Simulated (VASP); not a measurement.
## Al2O3: single point with r2SCAN

The system is Al2O3.

```
CELL_PARAMETERS angstrom
4.43348 -2.86990 0.00000
4.43348 2.86990 0.00000
-2.18855 0.00000 4.65786
ATOMIC_POSITIONS crystal
Al 0.07275 0.25798 0.58104
Al 0.92725 0.74202 0.41896
Al 0.25798 0.07275 0.08104
Al 0.74202 0.92725 0.91896
O 0.18062 0.39269 0.35495
O 0.04264 0.95736 0.25000
O 0.60731 0.81938 0.14505
O 0.81938 0.60731 0.64505
O 0.95736 0.04264 0.75000
O 0.39269 0.18062 0.85495
```

The cell comes from a database or a generator and needn't be the stable form of this composition.

```json
{
  "Program": "VASP 6.6.1",
  "Task": "single point",
  "Functional": "r2SCAN",
  "Potentials or basis": "VASP PAW PBE potentials, release 64 (Al, O)",
  "Cutoff": "520 eV",
  "k mesh": "4 × 4 × 4",
  "Occupations": "gaussian, width 0.01 eV",
  "Spin": "no spin polarisation"
}
```

```
Pressure               : -4.8 GPa
Largest force          : 0.243 eV/Å
Band gap on the k mesh : 5.25 eV, direct
```

Forces in eV/Å, atoms in the order of the input:
```
Al   0.023 -0.062 -0.007
Al  -0.023  0.062  0.007
Al   0.023  0.062 -0.007
Al  -0.023 -0.062  0.007
O   -0.194  0.125 -0.074
O    0.000  0.179  0.000
O    0.194  0.125  0.074
O    0.194 -0.125  0.074
O    0.000 -0.179  0.000
O   -0.194 -0.125 -0.074
```

Stress tensor (GPa, compression positive):
```
-4.76  0.00  0.44
 0.00 -4.93  0.00
 0.44  0.00 -4.69
```

Levels at points of the mesh, in eV from the valence-band top:
| k point | band 22 | band 23 | band 24 | band 25 | band 26 | band 27 |
| --- | --- | --- | --- | --- | --- | --- |
| (0.00, 0.00, 0.00) | -0.61 | -0.09 | 0.00 | 5.25 | 9.16 | 10.05 |
| (0.50, 0.00, 0.00) | -0.74 | -0.59 | -0.32 | 7.33 | 8.30 | 9.50 |
| (0.50, 0.50, 0.00) | -0.50 | -0.32 | -0.27 | 8.16 | 8.17 | 9.36 |
| (0.00, 0.00, 0.50) | -0.49 | -0.38 | -0.38 | 7.77 | 7.77 | 9.08 |
| (0.50, 0.00, 0.50) | -0.53 | -0.30 | -0.25 | 8.12 | 8.70 | 9.10 |
| (0.50, 0.50, 0.50) | -0.78 | -0.61 | -0.61 | 8.38 | 8.38 | 9.77 |

It took 10 min on 1 thread of AMD EPYC 7R43 64-Core Processor (Zen 3), on a shared host, peak memory 0.25 GiB.

Caveat: the PAW data sets were made with another functional, which shifts forces and pressure a little. r2SCAN opens gaps a little over a GGA but as a rule still falls short of measured ones.
